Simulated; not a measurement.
BN: the effect of functional

The system is BN.

```
N B
1.0
     2.55394    0.00000    0.00000
    -1.27697    2.21178    0.00000
     0.00000    0.00000    4.22685
N B
2 2
Cartesian
  0.0000 1.4745 0.5295
  1.2770 0.7373 2.6430
  0.0000 1.4745 2.1123
  1.2770 0.7373 4.2257
```

Measurements of this composition are mostly on another form, of space group No. 194.

Alike in all runs:

- Program: an electronic-structure code
- Task: band structure
- Potentials or basis: all-electron LAPW, scalar-relativistic
- Basis error allowed: 0.002 eV/atom
- k mesh: 12 × 12 × 6
- Occupations: fermi-dirac, width 0.05 eV
- Spin: no spin polarisation

```csv
functional,cutoff,gap on the mesh (eV),pressure (GPa),largest force (eV/Å)
PBEsol,409 eV (chosen from the basis error),4.98,-5.9,0.01
LDA,411 eV (chosen from the basis error),?,?,?
r2SCAN,409 eV (chosen from the basis error),5.74,-4.7,0.02
```

What does the run with functional LDA give?

gap on the mesh 4.98 eV; pressure -13.6 GPa; largest force 0.02 eV/Å.

Wall times with 4 atoms in the input: LDA band structure, 22 s; PBEsol band structure, 23 s; r2SCAN band structure, 25 s. They ran on 2 threads of AMD EPYC 7R43 (Zen 3). This isn't a like-for-like benchmark. The hosts were shared, so the times are rough. The program was a development build.
